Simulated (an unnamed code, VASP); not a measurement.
## One calculation of ZrB, two programs

Contents of INCAR:

```
ALGO = Fast
EDIFF = 1E-6
ENCUT = 520
GGA = PE
ISIF = 2
ISMEAR = 0
LASPH = T
LCHARG = F
LREAL = F
LWAVE = F
NBANDS = 23
NELM = 100
PREC = Accurate
SIGMA = 0.1
```

Contents of KPOINTS:

```
k-points
0
Gamma
  12 12 10
```

The input POSCAR:

```
ZrB
1.0
    2.4520505267      2.4520505267      0.0000000000
   -2.4520505267      2.4520505267      0.0000000000
    0.0000000000      0.0000000000      5.1002650956
Zr B
2 2
Direct
    0.0000000000      0.0000000000      0.0000000000
    0.5000000000      0.5000000000      0.5000000000
    0.5000000000      0.5000000000      0.0000000000
    0.0000000000      0.0000000000      0.5000000000
```

Input for the unnamed code:

```yaml
crystal:
  lattice:
    - [2.4520505267, 2.4520505267, 0.0]
    - [-2.4520505267, 2.4520505267, 0.0]
    - [0.0, 0.0, 5.1002650956]
  atoms:
    - { symbol: Zr, position: [0.0, 0.0, 0.0] }
    - { symbol: Zr, position: [0.5, 0.5, 0.5] }
    - { symbol: B, position: [0.5, 0.5, 0.0] }
    - { symbol: B, position: [0.0, 0.0, 0.5] }
basis:
  ecutwfc: 420
kpoints:
  mp_grid: { grid: [12, 12, 10] }
hamiltonian:
  xc: pbe
scf:
  occupations: { method: gaussian, width: 0.1 }
output:
  forces: true
  stress: true
  eigenvalues: true
```

Change from the starting cell: strain along c alone, the other axes held, atoms relaxed: +4.0 %.

Alike in both runs: task single point; functional PBE; k mesh 12 × 12 × 10; occupations gaussian, width 0.1 eV; no spin polarisation.

|  | VASP | unnamed code |
| --- | --- | --- |
| version | VASP 6.6.1 | unnamed code |
| potentials or method | VASP PAW PBE potentials, release 64 (Zr_sv, B) | scalar-relativistic, plane waves, PAW |
| plane-wave cutoff (eV) | 520 | 420 |
| valence electrons in the cell | 30 | 30 |

The unnamed code gave:

| Quantity | Value |
| --- | --- |
| gap on the k mesh at the Fermi level (eV) | none |
| pressure (GPa) | -5.4 |
| largest component of the traceless stress (GPa) | 6.42 |

Q: Estimate VASP's values.

A: gap on the k mesh at the Fermi level (eV): none; pressure (GPa): -5.4; largest component of the traceless stress (GPa): 6.45.

A gap of «none» marks a metal or a gap that the smearing closes. With one functional, cell and mesh, what is left measures potentials, basis and numerics.
